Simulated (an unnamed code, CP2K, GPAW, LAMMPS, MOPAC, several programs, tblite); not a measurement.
**ZnCdSe2 from cheap methods to r2SCAN**

Aim: run ZnCdSe2 through methods of unlike cost and see what each gets.

Method: no spin polarisation, static lattice; gaps from single points on the cell relaxed beforehand with r²SCAN, in LAMMPS, MOPAC, tblite, CP2K, GPAW, the unnamed code (versions at each run).

1 further run of the same task is left out (set aside as unsound or not needed).

## 1. The system as given

It takes space group P3m1 (No. 156, trigonal). Conventional cell: a = 4.154 Å, b = 4.154 Å, c = 6.882 Å, α = 90.00°, β = 90.00°, γ = 120.00°. Around Zn (site symmetry 3m) lie 4 Se at 2.45 to 2.51 Å. Around Cd (site symmetry 3m) lie 4 Se at 2.61 to 2.65 Å. Se (site symmetry 3m) is surrounded by 3 Zn at 2.51 Å and 1 Cd at 2.65 Å. Se (site symmetry 3m) has 1 Zn at 2.45 Å and 3 Cd at 2.61 Å as nearest neighbours.

Coordinates:

```
Zn Cd Se
1.0
     4.15434    0.00000    0.00000
    -2.07717    3.59777    0.00000
     0.00000    0.00000    6.88218
Zn Cd Se
1 1 2
Direct
  0.00000 0.00000 0.00062
  0.66667 0.33333 0.49363
  0.66667 0.33333 0.10916
  0.00000 0.00000 0.64458
```

The structure type (database structure) is imposed and need not be the compound's stable one.

**Question.** The methods are CdTeZnSeHgS0.sw, PM6, PM7, GFN1-xTB (tblite), GFN2-xTB (tblite), PBE/DZVP, PBE/single-zeta, PBE/SZV, coarse PBE, GLLB-SC, PBE, r2SCAN. What gap does r2SCAN give on this cell, and which other methods (full PBE left aside) come nearest to r2SCAN and farthest in gap, volume and bulk modulus?

| quantity | value |
| --- | --- |
| r2SCAN | gap 1.24 eV, 25.72 Å³/atom, B₀ 58 GPa |
| gap: nearest and farthest of the other methods | PBE/SZV (-0.15 eV), GFN2-xTB (tblite) (+1.71 eV) |
| volume: nearest and farthest of the other methods | CdTeZnSeHgS0.sw (-2.5 %), PBE/SZV (+9.0 %) |
| bulk modulus: nearest and farthest of the other methods | coarse PBE (+5 %), PM7 (+53 %) |

**Reading.** For the gap, of the 9 methods compared (full PBE left aside), PBE/SZV comes nearest to r2SCAN and GFN2-xTB (tblite) is farthest. Among the 7 methods compared for the volume (full PBE left aside), CdTeZnSeHgS0.sw is nearest to r2SCAN and PBE/SZV farthest. Among the 7 methods compared for the bulk modulus (full PBE left aside), coarse PBE is nearest to r2SCAN and PM7 farthest. Classical potentials are fitted to lattice constants of common crystals, so a close volume there is built in, not predicted. A minimal basis or a coarse cutoff and mesh shifts results by its own error, so closeness to r2SCAN can be chance. Cluster runs see only the k-points that fold onto the zone centre, so their gaps can miss the band edges. GLLB-SC is compared with its derivative discontinuity added. No volume is given for PM6, PBE/single-zeta, which can hide a larger miss. CPU: 65 s (r2SCAN). GFN1-xTB (tblite) disagrees with r2SCAN even on whether there is a gap. r2SCAN is a yardstick, not the truth: it usually gives gaps below the measured ones.

Hardware used for the timed runs behind this: 1 to 2 threads of Arm Neoverse V2. The hosts were shared with other jobs. The unnamed code was a development build.
